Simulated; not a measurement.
# FeP: a series of runs

Runs on FeP, each read by itself: gap and moments.

Method: DFT, PAW plane waves, pbe.

### 1 The starting structure

The structure is orthorhombic, space group Pnma (No. 62). The conventional cell has a = 5.187 Å, b = 3.093 Å, c = 5.793 Å, α = 90.00°, β = 90.00°, γ = 90.00°. Around Fe (site symmetry m) lie 6 P at 2.26 to 2.35 Å. P (site symmetry m) has 6 Fe at 2.26 to 2.35 Å as nearest neighbours.

Structure file:

```
Fe P
1.0
     5.18700    0.00000    0.00000
     0.00000    3.09300    0.00000
     0.00000    0.00000    5.79300
Fe P
4 4
Cartesian
  5.1611 2.3197 1.1586
  0.0259 0.7732 4.6344
  2.6194 0.7732 4.0551
  2.5676 2.3197 1.7379
  4.2015 2.3197 3.3020
  0.9855 0.7732 2.4910
  3.5790 0.7732 0.4055
  1.6080 2.3197 5.3875
```

### 2 A run

Input file input.yaml:

```yaml
crystal:
  lattice:
    - [5.187, 0.0, 0.0]
    - [0.0, 3.093, 0.0]
    - [0.0, 0.0, 5.793]
  atoms:
    - { symbol: Fe, position: [0.995, 0.75, 0.2], spin: 4.0 }
    - { symbol: Fe, position: [0.005, 0.25, 0.8], spin: 4.0 }
    - { symbol: Fe, position: [0.505, 0.25, 0.7], spin: 4.0 }
    - { symbol: Fe, position: [0.495, 0.75, 0.3], spin: 4.0 }
    - { symbol: P, position: [0.81, 0.75, 0.57] }
    - { symbol: P, position: [0.19, 0.25, 0.43] }
    - { symbol: P, position: [0.69, 0.25, 0.07] }
    - { symbol: P, position: [0.31, 0.75, 0.93] }
  symmetry: { tolerance: 0.0003 }
hamiltonian:
  xc: pbe
  pseudopotentials: { kind: paw, paw: { folder: soft_1 } }
basis:
  ecutwfc: 420
magnetization:
  spin_polarized: true
scf:
  occupations: { method: fermi_dirac, width: 0.05 }
kpoints:
  mp_grid: { grid: [5, 7, 4], shift: [0, 0, 0] }
output:
  forces: true
  stress: true
  eigenvalues: true
  write_density: true
  write_potential: true
  elf: true
  volumetric_format: npy
```

Run with:

```console
dft run input.yaml --threads 2 --pin off --max-ram 5632MiB --backend cpu --events-out ev --progress --plain --runs-dir out
```

What it wrote:

```text
Warning: RAYON_NUM_THREADS=2 ignored (pool sized by the plan → 2); use --threads N
Engine: dft, x86_64-unknown-linux-gnu
Pseudopotentials: kind: paw
Pseudopotential: Fe, paw, valence charge 16, recommended cutoff 420 eV (normal), <dir>
Pseudopotential: P, paw, valence charge 5, recommended cutoff 420 eV (normal), <dir>
Functional definition: PBE
  parameter kappa = 0.804
  parameter beta = 0.06672455060314922
  exchange = pbe_x(kappa = kappa, mu = beta*pi^2/3)
  correlation = pbe_c(beta = beta)
Crystal: 8 atoms, lattice volume = 92.939 Å³
Basis set: ecut = 420 eV, 1817 PW (Γ), exchange–correlation on 72×48×80 points (8 copies of the dense FFT grid, shifted against one another)
Bands: 60, of which v1, the nominal top of the filled ones, is band 42 counted from 1 (41 counted from 0)
Symmetry: 8 space group operations
Space group: Pnma (ITA 62), of the structure as read, at distance tolerance 1.4e-3 Å
Magnetic group: BNS 62.441 (UNI 539), of the structure as read, at distance tolerance 1.4e-3 Å
k-points: 36 of 140
Non-local potential: Fe, projectors of the file, l = 0: 3, l = 1: 2, l = 2: 3, l = 3: 1
Non-local potential: P, projectors of the file, l = 0: 2, l = 1: 2, l = 2: 1
PAW form: soft (Blöchl's): semilocal exchange-correlation on the pseudo side does not see the compensation charge
PAW one-centre angular grid: Fe, 590 points (default); XC on 64 Gauss nodes
PAW one-centre angular grid: P, 110 points (default); XC on 64 Gauss nodes
Initial density: superposition of atomic densities (chi_scale 0.1, normalization cell)
Starting moments: Σ|m| = 16 μB on 4 of 8 sites
Initial wavefunctions: pseudopotential atomic-orbital guess
Functional: x = pbe(κ = 0.804, μ = 0.2195149727645171), c = pbe(β = 0.06672455060314922)
SCF iter   1: F=—  HF=-20951.126099 eV  |F-HF|=—  |Δ(HF+E_count)|=         —  Δρ=2.51e-1 (↑2.51e-1 ↓1.71e-1)  dr2=5.95e0  dr2_m=3.74e1  M=3.815 μB ∫|m|=5.179 μB  β_m=0.30  ethr=3.10e-3  ⟨swp⟩=6.9  Hψ=17896  notcnv=0  defer=30
Mixer restart at iter 1: flushing history
preconditioner: auto → Kerker (q_TF=auto, 2.683 Å⁻¹)  [metal: Δε(μ)=0.003 eV  Ē_g=8.950 eV  σ=0.050 eV  W_gap=0.01  n_scr=38 (ndim 8)  ℏωp=27.8 eV  f_vac=0.000  D(μ)=5.97/eV (n_scr^D=68)]
spin=Collinear: Kerker preconditioning applied to the charge; magnetization (m = ρ↑ − ρ↓) channel mixes plain (no charge-response kernel on spin).
SCF iter   2: F=—  HF=-20946.188393 eV  |F-HF|=—  |Δ(HF+E_count)|=    4.94e0  Δρ=1.52e-1 (↑1.52e-1 ↓1.51e-1)  dr2=8.07e-1  dr2_m=1.94e1  M=3.640 μB ∫|m|=4.925 μB  β_m=0.62  ethr=3.10e-3  ⟨swp⟩=2.7  Hψ=7370  notcnv=0  defer=553
SCF iter   3: F=—  HF=-20952.044380 eV  |F-HF|=—  |Δ(HF+E_count)|=    5.86e0  Δρ=9.74e-2 (↑9.74e-2 ↓2.92e-2)  dr2=3.29e0  dr2_m=2.97e0  M=1.980 μB ∫|m|=2.799 μB  β_m=0.59  ethr=9.61e-4  ⟨swp⟩=3.5  Hψ=9809  notcnv=0  defer=553
SCF iter   4: F=—  HF=-20949.769062 eV  |F-HF|=—  |Δ(HF+E_count)|=    2.28e0  Δρ=2.02e-2 (↑7.86e-3 ↓2.02e-2)  dr2=9.02e-1  dr2_m=5.40e-2  M=1.663 μB ∫|m|=2.231 μB  β_m=0.74  ethr=9.61e-4  ⟨swp⟩=3.0  Hψ=9378  notcnv=0  defer=560
SCF iter   5: F=—  HF=-20949.464501 eV  |F-HF|=—  |Δ(HF+E_count)|=   3.05e-1  Δρ=1.92e-2 (↑3.98e-3 ↓1.92e-2)  dr2=2.88e-1  dr2_m=7.79e-2  M=1.618 μB ∫|m|=1.916 μB  β_m=0.86  ethr=9.61e-4  ⟨swp⟩=2.8  Hψ=6812  notcnv=0  defer=557
SCF iter   6: F=—  HF=-20949.576125 eV  |F-HF|=—  |Δ(HF+E_count)|=   1.12e-1  Δρ=9.35e-3 (↑4.66e-3 ↓9.35e-3)  dr2=1.53e-1  dr2_m=5.54e-3  M=1.644 μB ∫|m|=1.981 μB  β_m=0.93  ethr=3.42e-4  ⟨swp⟩=2.0  Hψ=5439  notcnv=0  defer=557
SCF iter   7: F=—  HF=-20949.589615 eV  |F-HF|=—  |Δ(HF+E_count)|=   1.35e-2  Δρ=2.43e-3 (↑1.67e-3 ↓2.43e-3)  dr2=1.39e-2  dr2_m=1.56e-4  M=1.652 μB ∫|m|=2.005 μB  β_m=0.96  ethr=1.82e-4  ⟨swp⟩=2.0  Hψ=5807  notcnv=0  defer=557
SCF iter   8: F=—  HF=-20949.589561 eV  |F-HF|=—  |Δ(HF+E_count)|=   5.44e-5  Δρ=2.09e-4 (↑2.09e-4 ↓1.28e-4)  dr2=9.57e-5  dr2_m=1.84e-6  M=1.654 μB ∫|m|=2.009 μB  β_m=0.98  ethr=1.66e-5  ⟨swp⟩=2.0  Hψ=6112  notcnv=0  defer=557
SCF iter   9: F=—  HF=-20949.589589 eV  |F-HF|=—  |Δ(HF+E_count)|=   2.86e-5  Δρ=4.64e-5 (↑4.64e-5 ↓1.97e-5)  dr2=2.06e-6  dr2_m=4.84e-7  M=1.654 μB ∫|m|=2.008 μB  β_m=0.99  ethr=1.14e-7  ⟨swp⟩=2.0  Hψ=7356  notcnv=0  defer=557
SCF iter  10: F=—  HF=-20949.589589 eV  |F-HF|=—  |Δ(HF+E_count)|=   2.33e-7  Δρ=1.73e-5 (↑1.73e-5 ↓9.16e-6)  dr2=6.95e-7  dr2_m=1.74e-8  M=1.654 μB ∫|m|=2.008 μB  β_m=0.99  ethr=2.45e-9  ⟨swp⟩=2.1  Hψ=5280  notcnv=0  defer=557
SCF iter  11: F=—  HF=-20949.589589 eV  |F-HF|=—  |Δ(HF+E_count)|=   3.40e-8  Δρ=6.50e-6 (↑6.50e-6 ↓4.56e-6)  dr2=1.10e-7  dr2_m=9.19e-10  M=1.654 μB ∫|m|=2.009 μB  β_m=1.00  ethr=8.27e-10  ⟨swp⟩=1.1  Hψ=4341  notcnv=0  defer=557
SCF iter  12: F=-20949.589589 eV  HF=-20949.589589 eV  |F-HF|=4.73e-9  |Δ(HF+E_count)|=   1.59e-8  Δρ=1.32e-6 (↑8.88e-7 ↓1.32e-6)  dr2=4.63e-9  dr2_m=4.47e-11  M=1.654 μB ∫|m|=2.009 μB  ethr=1.19e-10  ⟨swp⟩=12.9  Hψ=28931  notcnv=0
SCF 1 converged in 12 iterations: F = -20949.589589 eV  dr2 = 4.63e-9
WARN: an SCF from antiferromagnetic starting moments (4.00, -4.00, -4.00, 4.00, 0.00, 0.00, 0.00, 0.00 Bohr magnetons, atom by atom) was not made, by what the run has read of turns of its moments that order reads lower: the deck asks for what bars it, or types moments that do (magnetization.spin_polarized, in the input reference, names some of the keys), or the run goes by scf.lower_state_search: light, the default, which as a rule tries one only behind a close that has lost an order of both signs, or on which an open d or half-filled 4f shell of a PAW file has lost a moment that was set nearer to Hund's than to what is left; or, under a Hubbard U, one that names an f shell that the input leaves bare beside given moments, or a larger moment for a shell of low spin that is given one. standard, with a start from the atoms, tries one behind each close (in a relaxation, ahead of its steps or at their end). To set out from that order, type those moments (crystal.atoms[].spin; where shells were raised to Hund's moment, beside crystal.symmetry.detect: false) under scf.lower_state_search: light. The bands of the close that named these starting moments, or of the one ahead of a search that led to it (under cold or Methfessel-Paxton smearing those of the Gaussian ahead of it) read a cost of -53.31 meV for the turn to them, carried on from a small turn (-53.31 by the pairs of d shells alone)
SCF converged after 12 iterations
Magnetization: 1.6538 μB (42.8269 up, 41.1731 down)
Absolute magnetization: 2.0087 μB (∫|ρ↑−ρ↓|, with the PAW one-centre terms)
Spin contamination: 0.0371 ħ² per cell (⟨S²⟩ above its minimum at these occupations)
Per-site moments (μB) at R_I (Å): [(0.4391842110100764, 0.933024087241415), (0.43918421101007643, 0.9330240872414153), (0.43918421101007604, 0.9330240872414152), (0.439184211010076, 0.9330240872414153), (-0.020786934059923982, 0.9330240872414153), (-0.02078693405992394, 0.9330240872414152), (-0.020786934059923993, 0.9330240872414153), (-0.02078693405992407, 0.933024087241415)]
Free energy (F): -20949.589589 eV
Harris-Foulkes:  -20949.589589 eV  (|F-HF|=4.73e-9)
Internal energy: -20949.563534 eV  (E = F + TS)
E sigma→0 (E₀):  -20949.576562 eV
Entropy (-TS):   -0.026055 eV (-3.257 meV/atom)
Fermi energy:    16.204526 eV
--- Per-component energies (eV) ---
  E_band       = -832.492722
  E_kinetic    = 1629.316161
  E_local      = -10751.628443  (includes V_loc(G=0)·N_el)
  E_nonlocal   = 1277.909669
  E_hartree    = 4585.502714
  E_xc         = -746.078880
  E_vxc        = -829.170339  (∫ρ·V_xc dr)
  E_paw        = -7757.852717  (= ΣΔE_a)
  E_vpaw       = -1329.929742  (= ΣTr[D̂ρ^β])
  E_aug_tail   = -0.004016  (compensation charges beyond the density's cutoff)
  E_ewald      = -9186.728022
  E_smearing   = -0.026055  (= −TS)
  E_closure    = 0.000000  (closes the sum)
  Σ components = -20949.589589   (vs F -20949.589589, Δ=0.00e0)
--- Forces (eV/Å), atoms counted from 1 ---
  atom   1  Fe     0.19966360     0.00000000     0.14963371
  atom   2  Fe    -0.19966360     0.00000000    -0.14963371
  atom   3  Fe    -0.19966360     0.00000000     0.14963371
  atom   4  Fe     0.19966360     0.00000000    -0.14963371
  atom   5  P     -0.09649325     0.00000000    -0.15925724
  atom   6  P      0.09649325     0.00000000     0.15925724
  atom   7  P      0.09649325     0.00000000    -0.15925724
  atom   8  P     -0.09649325     0.00000000     0.15925724
  max |Σ_I F_I| component: 2.78e-17 eV/Å
--- Stress (GPa, compression-positive) ---
       -5.861869       0.000000       0.000000
        0.000000      -4.835467       0.000000
        0.000000       0.000000      -6.527395
  P = ⅓ Tr σ = -5.7416 GPa (-57.416 kbar)
--- Band table (eV; the first three rows and the last of 72) ---
  k-point 0 ↑: bands = ["-70.9423", "-70.9351", "-70.9286", "-70.9214", "-37.1584", "-37.1442", "-37.1378", "-37.1279", "-37.1240", "-37.1197", "-37.0562", "-37.0276", "-36.9303", "-36.8893", "-36.8576", "-36.8377", "1.2068", "3.5708", "5.4416", "5.5432", "8.7383", "8.7514", "10.8527", "11.3410", "11.4774", "12.3601", "12.5052", "12.6616", "12.6861", "13.2053", "13.7484", "13.8083", "14.3042", "14.3629", "14.4046", "14.4154", "14.9196", "15.0736", "15.1763", "15.3856", "15.4090", "15.7477", "15.8040", "16.4316", "17.5606", "17.6746", "19.0047", "19.1220", "19.3862", "19.5540", "20.1827", "21.5410", "21.7220", "22.6728", "22.8442", "24.3049", "24.5286", "24.7704", "24.9556", "25.1721"]
  k-point 1 ↑: bands = ["-70.9415", "-70.9368", "-70.9269", "-70.9221", "-37.1570", "-37.1480", "-37.1340", "-37.1267", "-37.1253", "-37.1210", "-37.0523", "-37.0323", "-36.9246", "-36.8966", "-36.8532", "-36.8399", "1.4415", "3.0100", "5.6097", "5.6603", "8.3506", "9.8992", "9.9092", "11.4755", "11.7230", "12.4599", "12.6971", "12.7105", "12.8438", "13.2018", "13.4531", "13.8866", "14.0274", "14.2019", "14.3425", "14.5050", "14.7772", "14.8263", "14.9024", "15.4013", "15.5565", "15.6296", "16.4281", "16.5672", "17.3912", "17.8582", "18.5427", "19.1481", "19.4068", "19.5954", "20.1485", "21.3761", "22.0904", "22.6221", "23.3136", "23.8918", "24.0745", "24.6763", "25.0550", "26.1263"]
  k-point 2 ↑: bands = ["-70.9395", "-70.9395", "-70.9241", "-70.9241", "-37.1532", "-37.1532", "-37.1290", "-37.1290", "-37.1239", "-37.1239", "-37.0426", "-37.0426", "-36.9111", "-36.9111", "-36.8457", "-36.8457", "2.1023", "2.1023", "5.7316", "5.7316", "8.8188", "8.8188", "11.2498", "11.2498", "12.1159", "12.1159", "12.6560", "12.6560", "13.0448", "13.0448", "13.4863", "13.4863", "14.0326", "14.0326", "14.4372", "14.4372", "14.6177", "14.6177", "15.1387", "15.1387", "15.5328", "15.5328", "16.9231", "16.9231", "17.5570", "17.5570", "18.4876", "18.4876", "19.7143", "19.7143", "20.8867", "20.8867", "22.3470", "22.3470", "23.3165", "23.3165", "24.6365", "24.6365", "24.7062", "24.7062"]
  k-point 35 ↓: bands = ["-70.4177", "-70.4177", "-70.4131", "-70.4131", "-36.6475", "-36.6475", "-36.6103", "-36.6103", "-36.5524", "-36.5524", "-36.5400", "-36.5400", "-36.4466", "-36.4466", "-36.4403", "-36.4403", "4.6062", "4.6062", "5.4940", "5.4940", "8.7240", "8.7240", "9.5427", "9.5427", "12.1672", "12.1672", "12.3712", "12.3712", "12.7596", "12.7596", "12.9854", "12.9854", "14.2480", "14.2480", "14.6311", "14.6311", "15.4925", "15.4925", "15.6616", "15.6616", "16.4356", "16.4356", "16.5828", "16.5828", "17.8761", "17.8761", "18.6273", "18.6273", "19.1522", "19.1522", "19.7585", "19.7585", "21.3042", "21.3042", "22.1671", "22.1671", "23.1780", "23.1780", "24.3694", "24.3694"]
```

Caution: the run may have ended on a state that is not the lowest.

Run time: 27 s. Hardware: 2 threads of Intel Xeon Platinum 8259CL at 2.50GHz (Skylake/Cascade Lake), shared host; peak memory 0.64 GiB.

Density in a lattice plane of the grid's cell (edges 5.19 and 5.79 Å, at 0.250 of the third edge), which holds Fe and P.

Values in e/Å³, 12 rows by 10 columns:
```
 3.00  1.04  0.29  0.24  0.27  0.39  0.59  0.66  0.58  0.93
25.94  7.12  0.42  0.31  0.59  1.37  0.68  0.37  0.42  5.35
20.32  5.52  0.39  0.36  4.20 19.96  5.41  0.39  0.36  4.27
 1.61  0.73  0.37  0.42  5.22 25.32  6.95  0.42  0.31  0.62
 0.38  0.59  0.66  0.58  0.84  2.51  0.91  0.29  0.24  0.26
 0.38  0.64  0.49  0.75  0.46  0.29  0.22  0.16  0.14  0.18
 0.41  0.49  0.09  0.65  0.43  0.20  0.14  0.10  0.09  0.14
 0.36  0.68  0.58  0.58  0.32  0.19  0.17  0.14  0.11  0.15
 0.25  0.37  0.37  0.26  0.21  0.25  0.37  0.37  0.26  0.21
 0.19  0.17  0.13  0.11  0.15  0.36  0.69  0.59  0.58  0.32
 0.20  0.14  0.10  0.09  0.14  0.41  0.50  0.11  0.66  0.43
 0.28  0.20  0.16  0.14  0.18  0.38  0.65  0.50  0.76  0.46
```
Columns run along the first of these edges and rows up along the second, over one cell in 10 and 12 even steps from the bottom left corner. Atoms in the plane (fractional): Fe at (0.01, 0.80), Fe at (0.51, 0.70), P at (0.19, 0.43), P at (0.69, 0.07).

ELF in the same plane.

Values, 12 rows by 10 columns:
```
0.31 0.26 0.22 0.27 0.23 0.38 0.72 0.80 0.63 0.23
0.86 0.45 0.16 0.28 0.19 0.25 0.21 0.39 0.23 0.38
0.77 0.39 0.16 0.19 0.36 0.77 0.39 0.16 0.19 0.36
0.25 0.21 0.39 0.23 0.37 0.85 0.45 0.15 0.28 0.19
0.38 0.74 0.80 0.64 0.22 0.30 0.26 0.22 0.27 0.24
0.52 0.58 0.26 0.73 0.51 0.18 0.19 0.18 0.12 0.15
0.56 0.23 0.01 0.50 0.64 0.29 0.17 0.09 0.04 0.12
0.60 0.73 0.37 0.65 0.49 0.26 0.23 0.16 0.09 0.17
0.38 0.61 0.57 0.41 0.27 0.38 0.61 0.57 0.41 0.27
0.25 0.23 0.16 0.09 0.17 0.60 0.74 0.39 0.65 0.49
0.28 0.17 0.09 0.04 0.12 0.56 0.25 0.01 0.51 0.64
0.17 0.19 0.18 0.12 0.15 0.52 0.59 0.22 0.74 0.53
```
Columns run along the first of these edges and rows up along the second, over one cell in 10 and 12 even steps from the bottom left corner. Atoms in the plane (fractional): Fe at (0.01, 0.80), Fe at (0.51, 0.70), P at (0.19, 0.43), P at (0.69, 0.07).

Both are smooth fields of the valence electrons: close to the nuclei they are not physical.

Spin density (up less down) in a lattice plane of the grid's cell (edges 5.19 and 5.79 Å, at 0.250 of the third edge), which holds Fe and P.

Values in e/Å³, 12 rows by 10 columns:
```
 0.10  0.06  0.00  0.00  0.00  0.00 -0.01 -0.01  0.00  0.02
 0.73  0.26  0.01  0.00  0.02  0.05  0.01  0.00  0.00  0.11
 0.59  0.10  0.00  0.00  0.20  0.58  0.10  0.00  0.00  0.20
 0.06  0.01  0.00  0.00  0.11  0.71  0.26  0.01  0.00  0.03
 0.00 -0.01 -0.01  0.00  0.01  0.09  0.06  0.00  0.00  0.00
 0.00 -0.01 -0.01 -0.01  0.00  0.00  0.00  0.00  0.00  0.00
-0.01 -0.01  0.00 -0.01 -0.01  0.00  0.00  0.00  0.00  0.00
-0.01 -0.01 -0.01 -0.01 -0.01 -0.01  0.00  0.00  0.00  0.00
-0.01 -0.01 -0.01  0.00 -0.01 -0.01 -0.01 -0.01  0.00 -0.01
-0.01  0.00  0.00  0.00  0.00 -0.01 -0.01 -0.01 -0.01 -0.01
 0.00  0.00  0.00  0.00  0.00 -0.01 -0.01  0.00 -0.01 -0.01
 0.00  0.00  0.00  0.00  0.00  0.00 -0.01 -0.01 -0.01  0.00
```
Columns run along the first of these edges and rows up along the second, over one cell in 10 and 12 even steps from the bottom left corner. Atoms in the plane (fractional): Fe at (0.01, 0.80), Fe at (0.51, 0.70), P at (0.19, 0.43), P at (0.69, 0.07).

The highest ELF values outside the cores: 0.83 on the P–Fe line, 0.8 Å from P; 0.82 in the shell around P, 0.7 Å from P.

### 3 A run

Edit input.yaml of step 2 so:

```diff
@@ -8,4 +8,4 @@
     - { symbol: Fe, position: [0.005, 0.25, 0.8], spin: 4.0 }
-    - { symbol: Fe, position: [0.505, 0.25, 0.7], spin: 4.0 }
-    - { symbol: Fe, position: [0.495, 0.75, 0.3], spin: 4.0 }
+    - { symbol: Fe, position: [0.505, 0.25, 0.7], spin: -4.0 }
+    - { symbol: Fe, position: [0.495, 0.75, 0.3], spin: -4.0 }
     - { symbol: P, position: [0.81, 0.75, 0.57] }
@@ -30,5 +30 @@
   eigenvalues: true
-  write_density: true
-  write_potential: true
-  elf: true
-  volumetric_format: npy
```

Run with:

```console
dft run input.yaml --threads 2 --pin off --max-ram 5632MiB --backend cpu --events-out ev --progress --plain --runs-dir out
```

What it wrote (excerpt; [...] marks lines left out):

```text
Warning: RAYON_NUM_THREADS=2 ignored (pool sized by the plan → 2); use --threads N
[...]
[... 4 set-up lines as earlier in the session ...]
[...]
Crystal: 8 atoms, lattice volume = 92.939 Å³
Basis set: ecut = 420 eV, 1817 PW (Γ), exchange–correlation on 72×48×80 points (8 copies of the dense FFT grid, shifted against one another)
Bands: 60, of which v1, the nominal top of the filled ones, is band 42 counted from 1 (41 counted from 0)
Symmetry: 4 space group operations
Space group: P21/m (ITA 11), of the structure as read, at distance tolerance 1.4e-3 Å
Magnetic group: BNS 62.448 (UNI 546), of the structure as read, at distance tolerance 1.4e-3 Å
k-points: 44 of 140
[...]
Starting moments: Σ|m| = 16 μB on 4 of 8 sites
Starting magnetic order: altermagnet, d-wave, planar spin-momentum locking; spin-degenerate planes through Γ normal to [0 0 1], [1 0 0] of the run's lattice
[...]
WARN: an SCF from antiferromagnetic starting moments (4.00, -4.00, 4.00, -4.00, 0.00, 0.00, 0.00, 0.00 Bohr magnetons, atom by atom) was not made, by what the run has read of turns of its moments that order reads lower: the deck asks for what bars it, or types moments that do [...]
SCF converged after 13 iterations
Magnetization: -0.0000 μB (42.0000 up, 42.0000 down)
Absolute magnetization: 2.7333 μB (∫|ρ↑−ρ↓|, with the PAW one-centre terms)
Spin contamination: 0.8358 ħ² per cell (⟨S²⟩ above its minimum at these occupations)
[...]
Free energy (F): -20949.628812 eV
[...]
E sigma→0 (E₀):  -20949.616788 eV
Entropy (-TS):   -0.024047 eV (-3.006 meV/atom)
Fermi energy:    16.208402 eV
[...]
--- Forces (eV/Å), atoms counted from 1 ---
  atom   1  Fe     0.18025273     0.00000000     0.12044501
  atom   2  Fe    -0.18025273     0.00000000    -0.12044501
  atom   3  Fe    -0.18025136     0.00000000     0.12046285
  atom   4  Fe     0.18025136     0.00000000    -0.12046285
  atom   5  P     -0.10886002     0.00000000    -0.16724769
  atom   6  P      0.10886002     0.00000000     0.16724769
  atom   7  P      0.10891346     0.00000000    -0.16728690
  atom   8  P     -0.10891346     0.00000000     0.16728690
[...]
--- Stress (GPa, compression-positive) ---
       -5.308758       0.000000      -0.000080
        0.000000      -4.346917       0.000000
       -0.000078       0.000000      -6.087746
  P = ⅓ Tr σ = -5.2478 GPa (-52.478 kbar)
--- Band table (eV; the first three rows and the last of 88) ---
[...]
```

Caution: the run may have ended on a state that is not the lowest.

Run time: 31 s. Hardware: 2 threads of Intel Xeon Platinum 8259CL at 2.50GHz (Skylake/Cascade Lake), shared host; peak memory 0.7 GiB.

[end of part 1 of 2]
